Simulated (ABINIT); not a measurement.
# NbAl3 (I4/mmm) in ABINIT: settings compared

Aim: see how the results for NbAl3 move with the level of theory and the settings. Levels: LDA, PBEsol, PBE. Tasks: relaxation of cell and atoms.

Program: ABINIT 10.8.3 (patched build). These are calculated values, not measurements. Logs are shortened: lines on timing, memory, paths and dates and some standing lists are left out, and cuts for length are marked. The log counts tension as positive stress, the text compression.

## Step 1: Starting point

Symmetry: I4/mmm, No. 139, tetragonal system. Conventional cell: a = 3.834 Å, b = 3.834 Å, c = 8.585 Å, α = 90.00°, β = 90.00°, γ = 90.00°. Around Nb (site symmetry 4/mmm) lie 12 Al at 2.71 to 2.88 Å. Al (site symmetry -4m2) has 8 Al at 2.71 to 2.88 Å and 4 Nb at 2.88 Å as nearest neighbours. Al (site symmetry 4/mmm) has 4 Nb at 2.71 Å and 8 Al at 2.88 Å as nearest neighbours.

The cell comes from a database or a generator and needn't be the stable form of this composition.

## Step 2: Relaxation of cell and atoms, LDA

run.abi

```
pp_dirpath "./"
pseudos "Nb.LDA_PW-JTH.xml, Al.LDA_PW-JTH.xml"

acell 5.0768865549 5.0768865549 5.0768865549 Angstrom
rprim
    -0.3775902617     0.3775902617     0.8454887277
     0.3775902617    -0.3775902617     0.8454887277
     0.3775902617     0.3775902617    -0.8454887277
ntypat 2
znucl 41 13
natom 4
typat 1 2 2 2
xcart
     0.0000000000     0.0000000000     0.0000000000
     1.9169829227     0.0000000000     2.1462251768
     0.0000000000     1.9169829227     2.1462251768
     0.0000000000     0.0000000000     4.2924503537 Angstrom
chkprim 0
chksymtnons 0
tolsym 1.0e-6

ecut 16.0
pawecutdg 32.0

kptopt 1
ngkpt 10 10 10
nshiftk 1
shiftk 0.0 0.0 0.0

ixc 7

nband 15
occopt 3
tsmear 0.05 eV

nstep 100
tolvrs 1.0e-9

iomode 3
prtwf 0
prtden 0
prteig 0
prtebands 0
enunit 2

ionmov 22
ntime 60
tolmxf 5.0e-5
optcell 2
dilatmx 1.08
ecutsm 0.5
```

Potentials or basis: JTH PAW LDA v2.0.

The run is started by

```console
$ abinit run.abi > log 2>&1
```

run.abo:

```text
.Version 10.8.3 of ABINIT
 Symmetries : space group I4/m m m (#139); Bravais tI (body-center tetrag.)
================================================================================
 Values of the parameters that define the memory need of the present run
     intxc =       0    ionmov =      22      iscf =      17    lmnmax =      18
     lnmax =       6     mgfft =      40  mpssoang =       3    mqgrid =    3001
     natom =       4  nloc_mem =       2    nspden =       1   nspinor =       1
    nsppol =       1      nsym =      16    n1xccc =       1    ntypat =       2
    occopt =       3   xclevel =       1
       mpw =        1655          nfft =       64000          nkpt =         102
 PAW method is used; the additional fine FFT grid is defined by:
   mgfftf=        54    nfftf =    157464
================================================================================
================================================================================

--------------------------------------------------------------------------------
------------- Echo of variables that govern the present computation ------------
--------------------------------------------------------------------------------
 -outvars: echo values of preprocessed input variables --------
            acell      9.5939251611E+00  9.5939251611E+00  9.5939251611E+00 Bohr
              amu      9.29063800E+01  2.69815390E+01
          chkprim           0
      chksymtnons           0
          dilatmx      1.08000000E+00
             ecut      1.60000000E+01 Hartree
           ecutsm      5.00000000E-01 Hartree
           enunit           2
           ionmov          22
                       outvar_i_n : Printing only first  50 k-points.
              ixc           7
                       outvar_i_n : Printing only first  50 k-points.
         kptrlatt       10    0    0      0   10    0      0    0   10
          kptrlen      7.24514542E+01
            natom           4
            nband          15
            ngfft          40      40      40
          ngfftdg          54      54      54
             nkpt         102
            nstep         100
             nsym          16
            ntime          60
           ntypat           2
                       prtocc : prtvol=0, do not print more k-points.
           occopt           3
          optcell           2
        pawecutdg      3.20000000E+01 Hartree
           prtden           0
        prtebands           0
           prteig           0
            prtwf           0
            rprim     -3.7759026170E-01  3.7759026170E-01  8.4548872770E-01
                       3.7759026170E-01 -3.7759026170E-01  8.4548872770E-01
                       3.7759026170E-01  3.7759026170E-01 -8.4548872770E-01
          spgroup         139
           tolsym      1.00000000E-06
           tolvrs      1.00000000E-09
           tsmear      1.83746611E-03 Hartree
            typat      1  2  2  2
           useylm           1
                       outvars : Printing only first  50 k-points.
           xangst      0.0000000000E+00  0.0000000000E+00  0.0000000000E+00
                       1.9169829229E+00  3.5250283395E-16  2.1462251770E+00
                       4.7000377860E-16  1.9169829229E+00  2.1462251770E+00
                       0.0000000000E+00  0.0000000000E+00  4.2924503540E+00
            xcart      0.0000000000E+00  0.0000000000E+00  0.0000000000E+00
                       3.6225727123E+00  6.6613381478E-16  4.0557777890E+00
                       8.8817841970E-16  3.6225727123E+00  4.0557777890E+00
                       0.0000000000E+00  0.0000000000E+00  8.1115555781E+00
             xred      0.0000000000E+00  0.0000000000E+00  0.0000000000E+00
                       2.5000000000E-01  7.5000000000E-01  5.0000000000E-01
                       7.5000000000E-01  2.5000000000E-01  5.0000000000E-01
                       5.0000000000E-01  5.0000000000E-01  0.0000000000E+00
            znucl       41.00000   13.00000

================================================================================

 chkinp: Checking input parameters for consistency.

================================================================================
== DATASET  1 ==================================================================

--- !DatasetInfo
iteration_state: {dtset: 1, }
dimensions: {natom: 4, nkpt: 102, mband: 15, nsppol: 1, nspinor: 1, nspden: 1, mpw: 1655, }
cutoff_energies: {ecut:  16.0, pawecutdg:  32.0, }
electrons: {nelect:   2.20000000E+01, charge:   0.00000000E+00, occopt:   3.00000000E+00, tsmear:   1.83746611E-03, }
meta: {optdriver: 0, ionmov: 22, optcell: 2, iscf: 17, paral_kgb: 0, }
...

 Exchange-correlation functional for the present dataset will be:
  LDA: Perdew-Wang 92 LSD fit to Ceperley-Alder data - ixc=7
  J.P.Perdew and Y.Wang, PRB 45, 13244 (1992)

[... 45 lines left out ...]
---SELF-CONSISTENT-FIELD CONVERGENCE--------------------------------------------
[... 437 lines left out ...]
 Difference of energy with previous step (new-old):
           Absolute (Ha)=-4.74519E-07
           Relative     =-7.39367E-09

 At Broyd/MD step   4, gradients are converged :
  max grad (force/stress) = 1.7370E-05 < tolmxf= 5.0000E-05 ha/bohr (free atoms)

================================================================================

 ----iterations are completed or convergence reached----

 Mean square residual over all n,k,spin=   93.677E-10; max=  95.840E-07
 reduced coordinates (array xred) for    4 atoms
       0.000000000000     -0.000000000000     -0.000000000000
       0.250000000000      0.750000000000      0.500000000000
       0.750000000000      0.250000000000      0.500000000000
       0.500000000000      0.500000000000     -0.000000000000
 rms dE/dt=  6.8317E-31; max dE/dt=  0.0000E+00; dE/dt below (all hartree)
    1       0.000000000000      0.000000000000      0.000000000000
    2       0.000000000000      0.000000000000     -0.000000000000
    3       0.000000000000      0.000000000000      0.000000000000
    4       0.000000000000      0.000000000000      0.000000000000

 cartesian coordinates (angstrom) at end:
    1     -0.00000000000000    -0.00000000000000     0.00000000000000
    2      1.89598235786065     0.00000000000000     2.12720065560473
    3      0.00000000000000     1.89598235786065     2.12720065560473
    4     -0.00000000000000    -0.00000000000000     4.25440131120947

 cartesian forces (hartree/bohr) at end:
    1     -0.00000000000000    -0.00000000000000     0.00000000000000
    2      0.00000000000000     0.00000000000000    -0.00000000000000
    3     -0.00000000000000    -0.00000000000000     0.00000000000000
    4     -0.00000000000000    -0.00000000000000     0.00000000000000
 frms,max,avg= 1.1676523E-31 2.4769646E-31   0.000E+00  0.000E+00  0.000E+00 h/b

 cartesian forces (eV/Angstrom) at end:
    1     -0.00000000000000    -0.00000000000000     0.00000000000000
    2      0.00000000000000     0.00000000000000    -0.00000000000000
    3     -0.00000000000000    -0.00000000000000     0.00000000000000
    4     -0.00000000000000    -0.00000000000000     0.00000000000000
 frms,max,avg= 6.0043096E-30 1.2737064E-29   0.000E+00  0.000E+00  0.000E+00 e/A
 length scales=  9.503167340134  9.503167340134  9.503167340134 bohr
              =  5.028859584385  5.028859584385  5.028859584385 angstroms
 Fermi (or HOMO) energy (hartree) =   0.41723   Average Vxc (hartree)=  -0.40512
 Eigenvalues (hartree) for nkpt= 102  k points:
 kpt#   1, nband= 15, wtk=  0.00100, kpt=  0.0000  0.0000  0.0000 (reduced coord)
  -1.57929   -0.70612   -0.70612   -0.70061    0.02874    0.27380    0.31260    0.31499
   0.33885    0.33885    0.41981    0.48013    0.48013    0.48941    0.50293
      occupation numbers for kpt#   1
   2.00000    2.00000    2.00000    2.00000    2.00000    2.00000    2.00000    2.00000
   2.00000    2.00000    0.39427    0.00000    0.00000    0.00000    0.00000
 prteigrs : prtvol=0 or 1, do not print more k-points.

 Fermi (or HOMO) energy (eV) =  11.35341   Average Vxc (eV)= -11.02380
 Eigenvalues (   eV  ) for nkpt= 102  k points:
 kpt#   1, nband= 15, wtk=  0.00100, kpt=  0.0000  0.0000  0.0000 (reduced coord)
 -42.97465  -19.21446  -19.21446  -19.06463    0.78217    7.45036    8.50630    8.57140
   9.22067    9.22067   11.42363   13.06495   13.06495   13.31761   13.68540
 prteigrs : prtvol=0 or 1, do not print more k-points.

--- !EnergyTerms
iteration_state     : {dtset: 1, itime: 4, icycle: 1, }
comment             : Components of total free energy in Hartree
kinetic             :  1.57550649687586E+01
hartree             :  1.58308525330294E+01
xc                  : -9.87674301316969E+00
Ewald energy        : -4.86082391120568E+01
psp_core            :  8.90031250947722E-02
local_psp           : -5.37560933814184E+01
PAW spherical_terms :  1.63872689613223E+01
internal            : -6.41788859184399E+01
'-kT*entropy'       : -1.50717446966857E-04
total_energy        : -6.41790366358868E+01
total_energy_eV     : -1.74640055479408E+03
...

--- !EnergyTermsDC
iteration_state     : {dtset: 1, itime: 4, icycle: 1, }
comment             : '"Double-counting" decomposition of free energy'
band_energy         : -3.50199200258615E+00
Ewald energy        : -4.86082391120568E+01
psp_core            :  8.90031250947722E-02
xc_dc               : -1.45290143859345E+01
PAW spherical_terms :  2.37133118795887E+00
internal            : -6.41789111875238E+01
'-kT*entropy'       : -1.50717446966857E-04
total_energy_dc     : -6.41790619049707E+01
total_energy_dc_eV  : -1.74640124240088E+03
...

--- !EnergyTermsWithPAWCore
iteration_state     : {dtset: 1, itime: 4, icycle: 1, }
comment             : 'Components of total free energy, including PAW core contributions'
Total energy        : -4.54178207543300E+03
Total energy DC     : -4.54178210070209E+03
Total energy (eV)   : -1.23588186299681E+05
Total energy DC (eV): -1.23588186987287E+05
...

 Cartesian components of stress tensor (hartree/bohr^3)
  sigma(1 1)=  1.73701099E-07  sigma(3 2)=  0.00000000E+00
  sigma(2 2)=  1.73701099E-07  sigma(3 1)=  0.00000000E+00
  sigma(3 3)= -5.15575336E-08  sigma(2 1)=  0.00000000E+00

-Cartesian components of stress tensor (GPa)         [Pressure= -2.9014E-03 GPa]
- sigma(1 1)=  5.11046278E-03  sigma(3 2)=  0.00000000E+00
- sigma(2 2)=  5.11046278E-03  sigma(3 1)=  0.00000000E+00
- sigma(3 3)= -1.51687501E-03  sigma(2 1)=  0.00000000E+00

== END DATASET(S) ==============================================================
================================================================================

 -outvars: echo values of variables after computation  --------
            acell      9.5031673401E+00  9.5031673401E+00  9.5031673401E+00 Bohr
           etotal     -6.4179061905E+01
            fcart     -8.2565486092E-32 -8.2565486092E-32  1.1837786251E-48
                       2.4769645828E-31  2.4769645828E-31 -3.5513358754E-48
                      -8.2565486092E-32 -8.2565486092E-32  1.1837786251E-48
                      -8.2565486092E-32 -8.2565486092E-32  1.1837786251E-48
            rprim     -3.7702034150E-01  3.7702034150E-01  8.4599723651E-01
                       3.7702034150E-01 -3.7702034150E-01  8.4599723651E-01
                       3.7702034150E-01  3.7702034150E-01 -8.4599723651E-01
           strten      1.7370109925E-07  1.7370109925E-07 -5.1557533632E-08
                       0.0000000000E+00  0.0000000000E+00  0.0000000000E+00
           xangst     -2.0830139864E-30 -1.9163728675E-30  4.3001556457E-30
                       1.8959823579E+00  4.7000377860E-16  2.1272006556E+00
                       4.7000377860E-16  1.8959823579E+00  2.1272006556E+00
                      -1.9996934270E-30 -1.9996934270E-30  4.2544013112E+00
             xred      2.2003187810E-46 -4.3945851664E-32 -1.0547004399E-30
                       2.5000000000E-01  7.5000000000E-01  5.0000000000E-01
                       7.5000000000E-01  2.5000000000E-01  5.0000000000E-01
                       5.0000000000E-01  5.0000000000E-01 -1.0547004399E-30
 Calculation completed.
```

Run time: 5.4 min. Hardware: 1 thread of Arm Neoverse V2, shared host; peak memory 0.19 GiB.

What came out:

```
Free energy                                           : -1746.4012 eV
Relaxed volume                                        : 15.29 Å³/atom
Relaxed cell                                          : a = 5.029 Å, b = 5.029 Å, c = 5.029 Å, α = 135.70°, β = 135.70°, γ = 64.44°
Space group after relaxing (to 0.05 Å)                : I4/mmm (No. 139)
Energy gained by relaxing                             : 6.3 meV/atom
Ionic steps                                           : 4
Pressure after relaxing                               : 0.0 GPa
Band gap on the k mesh                                : none (metal or under the smearing width)
Valence electrons inside the program's atomic spheres : Nb 10.26; Al 0.81, 0.83
```

The path:
```tsv
step	energy change (eV)	largest force (eV/Å)	pressure (GPa)	volume (Å³)
1	0.0000	0.0000	-4.05	63.10
2	-0.0160	0.0000	-2.49	62.32
3	-0.0251	0.0000	0.10	61.13
4	-0.0251	0.0000	0.00	61.17
```

Final structure:
```
CELL_PARAMETERS angstrom
-1.89598 1.89598 4.25440
1.89598 -1.89598 4.25440
1.89598 1.89598 -4.25440
ATOMIC_POSITIONS crystal
Nb 0.00000 0.00000 0.00000
Al 0.25000 0.75000 0.50000
Al 0.75000 0.25000 0.50000
Al 0.50000 0.50000 0.00000
```

## Step 3: Relaxation of cell and atoms, PBEsol

Changes to run.abi since step 2:

```diff
@@ -1,3 +1,3 @@
 pp_dirpath "./"
-pseudos "Nb.LDA_PW-JTH.xml, Al.LDA_PW-JTH.xml"
+pseudos "Nb.GGA_PBE-JTH.xml, Al.GGA_PBE-JTH.xml"
 
@@ -23,5 +23,6 @@
 pawecutdg 32.0
+pawxcdev 0
 
 kptopt 1
-ngkpt 10 10 10
+ngkpt 8 8 8
 nshiftk 1
@@ -29,3 +30,3 @@
 
-ixc 7
+ixc -116133
```

Potentials or basis: JTH PAW PBE v2.0.

The run is started by

```console
$ abinit run.abi > log 2>&1
```

It took 3.6 min on 1 thread of Arm Neoverse V2, shared host; peak memory 0.18 GiB.

Results (log left out):

```
Free energy                                           : -1738.8233 eV
Relaxed volume                                        : 15.69 Å³/atom
Relaxed cell                                          : a = 5.070 Å, b = 5.070 Å, c = 5.070 Å, α = 135.66°, β = 135.66°, γ = 64.50°
Space group after relaxing (to 0.05 Å)                : I4/mmm (No. 139)
Energy gained by relaxing                             : 0.2 meV/atom
Ionic steps                                           : 4
Pressure after relaxing                               : 0.0 GPa
Band gap on the k mesh                                : none (metal or under the smearing width)
Valence electrons inside the program's atomic spheres : Nb 10.24; Al 0.78, 0.81
```

Step by step:
```
step  energy change (eV)  largest force (eV/Å)  pressure (GPa)  volume (Å³)
   1              0.0000                0.0000           -0.70        63.10
   2             -0.0005                0.0000           -0.42        62.96
   3             -0.0008                0.0000            0.01        62.76
   4             -0.0008                0.0000            0.00        62.76
```

Final structure:
```cif
data_structure
_symmetry_space_group_name_H-M 'P 1'
_symmetry_Int_Tables_number 1
_cell_length_a 5.0699
_cell_length_b 5.0699
_cell_length_c 5.0699
_cell_angle_alpha 135.665
_cell_angle_beta 135.665
_cell_angle_gamma 64.499
_cell_volume 62.76
loop_
_atom_site_label
_atom_site_type_symbol
_atom_site_fract_x
_atom_site_fract_y
_atom_site_fract_z
_atom_site_occupancy
Nb1 Nb 0.00000 0.00000 0.00000 1
Al1 Al 0.25000 0.75000 0.50000 1
Al2 Al 0.75000 0.25000 0.50000 1
Al3 Al 0.50000 0.50000 0.00000 1
```

Levels at points of the mesh, in eV from the Fermi level:
| k point | band 8 | band 9 | band 10 | band 11 | band 12 | band 13 | band 14 | band 15 |
| --- | --- | --- | --- | --- | --- | --- | --- | --- |
| (0.00, 0.00, 0.00) | -2.75 | -2.13 | -2.13 | 0.04 | 1.61 | 1.61 | 1.89 | 2.23 |
| (0.50, 0.00, 0.00) | -3.07 | -2.17 | -1.30 | -0.37 | 1.51 | 1.82 | 2.78 | 2.85 |
| (0.50, 0.50, 0.00) | -4.05 | -2.89 | -2.70 | -2.10 | 1.57 | 1.72 | 2.64 | 2.90 |
| (0.50, 0.50, 0.50) | -1.13 | -1.13 | -1.05 | -0.13 | -0.13 | 0.20 | 3.02 | 5.35 |

Caveat: the PAW data sets were made with another functional, which shifts forces and pressure a little.

(Continued in part 2 of 2.)
